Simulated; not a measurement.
**Li3Hg: computed DOS**

Space group Fm-3m (No. 225). a = 6.561 Å, b = 6.561 Å, c = 6.561 Å, α = 90.00°, β = 90.00°, γ = 90.00°
```tsv
atom	site	symmetry	x	y	z
Li	8c	-43m	0.2500	0.7500	0.7500
Li	4b	m-3m	0.5000	0.0000	0.0000
Hg	4a	m-3m	0.0000	0.0000	0.0000
```

The runs use the primitive cell with vectors (0.000, 3.280, 3.280), (3.280, 0.000, 3.280), (3.280, 3.280, 0.000) Å, to which the k mesh refers.

The cell is COD entry 1539517, as deposited and not checked against the literature; nothing was relaxed. It is an old determination, and later ones may differ.

No spin–orbit coupling, which matters for the heavy atoms here.

Method: DFT, PBE, all-electron LAPW, scalar-relativistic.

Settings: a Γ-centred 10×10×10 k mesh, Fermi–Dirac smearing of 0.08 eV, basis error target 0.5 meV/atom, no spin polarisation.

States per eV and cell, averaged over 0.6 eV, from -5.8 to 3.0 eV, with energies (bin centres) from the Fermi level; empty bins are left out. 

```json
{"E (eV)": "-5.6", "total": "0.77"}
{"E (eV)": "-5.0", "total": "1.71"}
{"E (eV)": "-4.4", "total": "0.56"}
{"E (eV)": "-2.0", "total": "0.65"}
{"E (eV)": "-1.4", "total": "1.64"}
{"E (eV)": "-0.8", "total": "1.21"}
{"E (eV)": "-0.2", "total": "1.75"}
{"E (eV)": "0.4", "total": "1.56"}
{"E (eV)": "1.0", "total": "1.28"}
{"E (eV)": "1.6", "total": "0.96"}
{"E (eV)": "2.2", "total": "0.59"}
{"E (eV)": "2.8", "total": "0.65"}
```

The run behind this (4 atoms in its input) took 28 s (wall time) on one thread of Arm Neoverse V1, with a peak memory of 0.36 GiB. The command was `dft run input.yaml --threads 1 --pin off --max-ram 4096MiB --backend cpu --events-out ev --progress --plain --runs-dir out`. The host was shared, so the time is rough. The program was a development build.
